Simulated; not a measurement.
## Structures of NbRu: which is lowest?

Plane-wave DFT with scalar-relativistic PAW potentials, cutoff 500 eV, Γ-centred meshes chosen by cell and gap, Gaussian smearing with energies taken to zero width. Every cell was relaxed (cell and atoms) in a run of its own, within the symmetry of its start. Functional: r2SCAN.

Relaxed structures (starts from databases or built by putting these elements on another compound's sites):
A. Pm-3m, 2 atoms in the computed cell, a = 3.159 Å; sites (symmetry × multiplicity) Nb m-3m × 1, Ru m-3m × 1; start: database
B. P4/mmm, 2 atoms in the computed cell, a = 3.048 Å, c = 3.397 Å; sites (symmetry × multiplicity) Nb 4/mmm × 1, Ru 4/mmm × 1; start: database

Question: Rank them by energy. Could pressure change the order?

Answer:
```csv
structure,group,E − E(lowest) (meV/atom),V (Å³/atom),gap on mesh (eV)
B,P4/mmm,0.0,15.78,0.00
A,Pm-3m,27.2,15.76,0.00
```

B is lowest, 27 meV/atom under A. The two lowest differ in volume by under 3 %, too little for a first-order estimate of what pressure does to that pair (other pairs aren't weighed here); with rigid cells even 3 % in favour of the higher one would need about 9 GPa. Other structures may lie lower than all of these, and vibrations aren't counted.

Cost: of two timed runs behind this (r2SCAN cell relaxation; inputs of 2 atoms), the shorter needed 50 s of wall time and the longer 1.7 min, on one thread of Arm Neoverse V1 or Arm Neoverse V2. Launch command: `dft run input.yaml --threads 1 --pin off --max-ram 2560MiB --backend cpu --events-out ev --progress --plain --runs-dir out`. The hosts were shared, and the program was a development build.
